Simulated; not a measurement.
The cell is COD entry 1523850, as deposited and not checked against the literature; nothing was relaxed.

A run of the program printed the following.

```
La: projections on atomic orbitals take those of the free atom 1s2 2s2 2p6 3s2 3p6 3d10 4s2 4p6 4d10 4f0 5s2 5p6 5d1 6s2, of charge +0.00 (hamiltonian.pseudopotentials.projection_atoms)
Hg: projections on atomic orbitals take those of the free atom 1s2 2s2 2p6 3s2 3p6 3d10 4s2 4p6 4d10 4f14 5s2 5p6 5d10 6s2, of charge +0.00 (hamiltonian.pseudopotentials.projection_atoms)
LAPW: plane waves up to 6.537 Å⁻¹, error target 1.0e-3 eV per atom; small_component_spin mean_spin; La in spheres of 1.598 Å, 29 of its electrons in bands, Dirac shells []; Hg in spheres of 1.725 Å, 34 of its electrons in bands, Dirac shells []
Engine: dft
Pseudopotentials: kind: all_electron
Pseudopotential: La, LAPW, valence charge 29, Koelling and Harmon's equation, gaussian nucleus
Pseudopotential: Hg, LAPW, valence charge 34, Koelling and Harmon's equation, gaussian nucleus
Functional definition: PBE
  parameter kappa = 0.804
  parameter beta = 0.06672455060314922
  exchange = pbe_x(kappa = kappa, mu = beta*pi^2/3)
  correlation = pbe_c(beta = beta)
Crystal: 2 atoms, lattice volume = 56.490 Å³
Basis set: ecut = 162.8331630389196 eV, 251 PW (Γ), exchange–correlation at level 2
Bands: 38, of which v1, the nominal top of the filled ones, is band 32 counted from 1 (31 counted from 0)
Symmetry: 48 space group operations
Space group: Pm-3m (ITA 221), of the structure as read, at distance tolerance 3.8e-5 Å
k-points: 56 of 1331
Non-local potential: La, projectors of the file, none
Non-local potential: Hg, projectors of the file, none
Initial density: superposition of atomic densities (chi_scale 0.1, normalization cell, long waves kept (reshape's long-wave potential 0.00 eV rms))
Initial wavefunctions: plane waves of lowest kinetic energy (no species holds an atomic orbital)
Functional: x = pbe(κ = 0.804, μ = 0.2195149727645171), c = pbe(β = 0.06672455060314922)
iter 1 solved again at ethr=4.25e-4 eV; its pass at ethr=1.00e-1 eV (dr2=2.68e-1 eV) is discarded
SCF iter   1: F=—  HF=-764939.566419 eV  |F-HF|=—  |Δ(HF+E_count)|=         —  Δρ=1.43e-2  dr2=2.68e-1  ethr=4.25e-4  ⟨swp⟩=2.2  Hψ=13200  notcnv=0
preconditioner: auto → Kerker (q_TF=auto, 2.778 Å⁻¹)  [metal: Δε(μ)=0.013 eV  Ē_g=9.237 eV  σ=0.080 eV  W_gap=0.04  n_scr=18 (ndim 8)  ℏωp=22.6 eV  f_vac=0.000  D(μ)=2.69/eV (n_scr^D=26)]
iter 2 solved again at ethr=2.35e-5 eV; its pass at ethr=4.25e-4 eV (dr2=1.48e-2 eV) is discarded
SCF iter   2: F=—  HF=-764939.147171 eV  |F-HF|=—  |Δ(HF+E_count)|=   4.19e-1  Δρ=3.91e-3  dr2=1.48e-2  ethr=2.35e-5  ⟨swp⟩=2.0  Hψ=11822  notcnv=0
SCF iter   3: F=—  HF=-764939.055419 eV  |F-HF|=—  |Δ(HF+E_count)|=   9.18e-2  Δρ=2.80e-3  dr2=5.12e-3  ethr=2.35e-5  ⟨swp⟩=3.0  Hψ=7072  notcnv=0
SCF iter   4: F=—  HF=-764939.054127 eV  |F-HF|=—  |Δ(HF+E_count)|=   1.29e-3  Δρ=1.79e-3  dr2=2.00e-3  ethr=8.12e-6  ⟨swp⟩=2.0  Hψ=6738  notcnv=0
SCF iter   5: F=—  HF=-764939.054614 eV  |F-HF|=—  |Δ(HF+E_count)|=   4.87e-4  Δρ=9.47e-4  dr2=5.83e-4  ethr=3.18e-6  ⟨swp⟩=2.1  Hψ=6746  notcnv=0
SCF iter   6: F=—  HF=-764939.054797 eV  |F-HF|=—  |Δ(HF+E_count)|=   1.82e-4  Δρ=3.19e-4  dr2=8.04e-5  ethr=9.26e-7  ⟨swp⟩=2.6  Hψ=6784  notcnv=0
SCF iter   7: F=—  HF=-764939.054806 eV  |F-HF|=—  |Δ(HF+E_count)|=   9.11e-6  Δρ=1.44e-4  dr2=2.80e-5  ethr=1.28e-7  ⟨swp⟩=2.6  Hψ=6784  notcnv=0
SCF iter   8: F=—  HF=-764939.054801 eV  |F-HF|=—  |Δ(HF+E_count)|=   4.59e-6  Δρ=5.96e-5  dr2=5.78e-6  ethr=4.44e-8  ⟨swp⟩=2.4  Hψ=6776  notcnv=0
SCF iter   9: F=—  HF=-764939.054800 eV  |F-HF|=—  |Δ(HF+E_count)|=   1.64e-6  Δρ=1.13e-5  dr2=8.14e-8  ethr=9.18e-9  ⟨swp⟩=2.1  Hψ=6743  notcnv=0
SCF iter  10: F=—  HF=-764939.054800 eV  |F-HF|=—  |Δ(HF+E_count)|=   8.73e-8  Δρ=8.31e-6  dr2=1.23e-7  ethr=1.29e-10  ⟨swp⟩=3.0  Hψ=7076  notcnv=0
SCF iter  11: F=-764939.054799 eV  HF=-764939.054800 eV  |F-HF|=8.30e-8  |Δ(HF+E_count)|=   2.53e-8  Δρ=3.92e-6  dr2=2.49e-8  ethr=1.29e-10  ⟨swp⟩=2.0  Hψ=6739  notcnv=0
SCF 1 converged in 11 iterations: F = -764939.054799 eV  dr2 = 2.49e-8
NSCF: frozen V_eff on 99 k-points
SCF converged after 11 iterations
Free energy (F): -764939.054799 eV
Harris-Foulkes:  -764939.054800 eV  (|F-HF|=8.30e-8)
Internal energy: -764938.997325 eV  (E = F + TS)
E sigma→0 (E₀):  -764939.026062 eV
Entropy (-TS):   -0.057474 eV (-28.737 meV/atom)
Fermi energy:    17.257652 eV
--- Per-component energies (eV) ---
  E_band       = -3741.081205
  E_kinetic    = 857564.560837
  E_xc         = -15686.669507
  E_electrostatic = -1606816.888655  (all electrons and nuclei)
  E_smearing   = -0.057474  (= −TS)
  E_closure    = 0.000000  (closes the sum)
  E_atoms      = -764933.028831  (free atoms, spherical and without spin; not in F)
  Σ components = -764939.054799   (vs F -764939.054799, Δ=0.00e0)
  Basis errors (estimates in eV, not in F): energy 2.8e-4 per atom: plane waves 2.6e-4 (1.3e-4 summed), levels above the bands 6.7e-12, relativity 3.1e-8, radial functions 2.6e-5, core shells 1.1e-8; eigenvalues (radial functions only) 1.4e-6; not estimated: angular momenta, meshes, grids; target (lapw.basis_error) 1.0e-3; muffin-tin radii La 1.598 Å, Hg 1.725 Å
--- Forces (eV/Å), atoms counted from 1 ---
  atom   1  La     0.00000000    -0.00000000     0.00000000
  atom   2  Hg     0.00000000    -0.00000000    -0.00000000
  max |Σ_I F_I| component: 4.01e-30 eV/Å
--- Stress (GPa, compression-positive) ---
        3.534474       0.000000       0.000000
        0.000000       3.534474       0.000000
        0.000000       0.000000       3.534474
  P = ⅓ Tr σ = 3.5345 GPa (35.345 kbar)
--- Band table (eV; the first three rows and the last of 56) ---
  k-point 0: bands = ["-242.5826", "-176.1655", "-176.1655", "-176.1655", "-98.1591", "-80.1566", "-80.1566", "-80.1525", "-80.1525", "-80.1525", "-76.1623", "-76.1543", "-76.1543", "-76.1543", "-76.1480", "-76.1480", "-76.1480", "-46.5723", "-46.5723", "-46.5723", "-15.8069", "0.7561", "0.7561", "0.7561", "9.5897", "9.5897", "10.0352", "10.0352", "10.0352", "10.1844", "17.2020", "17.2020", "18.7320", "18.7320", "18.7320", "18.8375", "18.8375", "18.8375"]
  k-point 1: bands = ["-242.5826", "-176.1655", "-176.1655", "-176.1655", "-98.1591", "-80.1566", "-80.1566", "-80.1525", "-80.1525", "-80.1525", "-76.1623", "-76.1543", "-76.1543", "-76.1543", "-76.1480", "-76.1480", "-76.1480", "-46.5725", "-46.5723", "-46.5723", "-15.8026", "0.6930", "0.7596", "0.7596", "9.5990", "9.6307", "10.0343", "10.0343", "10.0382", "10.3162", "17.1911", "17.2429", "18.6560", "18.7203", "18.7203", "18.8317", "18.8470", "18.8470"]
  k-point 2: bands = ["-242.5826", "-176.1655", "-176.1655", "-176.1655", "-98.1591", "-80.1566", "-80.1566", "-80.1525", "-80.1525", "-80.1525", "-76.1623", "-76.1543", "-76.1543", "-76.1543", "-76.1480", "-76.1480", "-76.1480", "-46.5727", "-46.5723", "-46.5723", "-15.7911", "0.5292", "0.7689", "0.7689", "9.6244", "9.7397", "10.0322", "10.0322", "10.0462", "10.6924", "17.1612", "17.1680", "18.5023", "18.6699", "18.6699", "18.8162", "18.8751", "18.8751"]
  k-point 55: bands = ["-242.5826", "-176.1655", "-176.1655", "-176.1655", "-98.1591", "-80.1565", "-80.1565", "-80.1525", "-80.1525", "-80.1525", "-76.1623", "-76.1543", "-76.1543", "-76.1543", "-76.1480", "-76.1480", "-76.1480", "-46.5735", "-46.5735", "-46.5735", "-15.6568", "0.2598", "0.2598", "0.2607", "9.9667", "9.9938", "9.9938", "10.3669", "10.3669", "13.9550", "15.1505", "15.1505", "15.7564", "18.8663", "18.8663", "18.8714", "19.1057", "19.1130"]
--- Löwdin populations: 2 sites ---
  site symbol       q [e]
     0     La     57.6212
     1     Hg     79.0911
  spilling = 0.002100 (of n_electrons = 137.000000)
```

The cell and starting positions:

```
CELL_PARAMETERS angstrom
3.83700 0.00000 0.00000
0.00000 3.83700 0.00000
0.00000 0.00000 3.83700
ATOMIC_POSITIONS crystal
La 0.50000 0.50000 0.50000
Hg 0.00000 0.00000 0.00000
```

Parts of the input that the log doesn't repeat:

```yaml
  band_path:
    path:
      - [0.0, 0.0, 0.0]
      - [0.0, 0.5, 0.0]
      - [0.5, 0.5, 0.0]
      - [0.0, 0.0, 0.0]
      - [0.5, 0.5, 0.5]
      - [0.0, 0.5, 0.0]
      - [0.5, 0.5, 0.5]
      - [0.5, 0.5, 0.0]
    npoints: 14
output:
  forces: true
  stress: true
  eigenvalues: true
  populations: true
  dos: { projected: true, de: 0.2, e_range: [-14, 8] }
```

Write the input that produced this log.


```yaml
crystal:
  lattice:
    - [3.837, 0.0, 0.0]
    - [0.0, 3.837, 0.0]
    - [0.0, 0.0, 3.837]
  atoms:
    - { symbol: La, position: [0.5, 0.5, 0.5] }
    - { symbol: Hg, position: [0.0, 0.0, 0.0] }
kpoints:
  mp_grid: { grid: [11, 11, 11] }
  band_path:
    path:
      - [0.0, 0.0, 0.0]
      - [0.0, 0.5, 0.0]
      - [0.5, 0.5, 0.0]
      - [0.0, 0.0, 0.0]
      - [0.5, 0.5, 0.5]
      - [0.0, 0.5, 0.0]
      - [0.5, 0.5, 0.5]
      - [0.5, 0.5, 0.0]
    npoints: 14
scf:
  occupations: { method: fermi_dirac, width: 0.08 }
hamiltonian:
  xc: pbe
  pseudopotentials: { kind: all_electron, lapw: { basis_error: 0.001 } }
output:
  forces: true
  stress: true
  eigenvalues: true
  populations: true
  dos: { projected: true, de: 0.2, e_range: [-14, 8] }
```
This is the input that was run; digits and keys that the log doesn't show could differ in an equivalent one.

Cost: the run behind this (2 atoms in its input) needed 15 s of wall time on one thread of Intel Xeon 6975P-C (Granite Rapids), with a peak memory of 0.42 GiB. The command was `dft run input.yaml --threads 1 --pin off --max-ram 2048MiB --backend cpu --events-out ev --progress --plain --runs-dir out`. The host was shared with other jobs. The program was a development build.
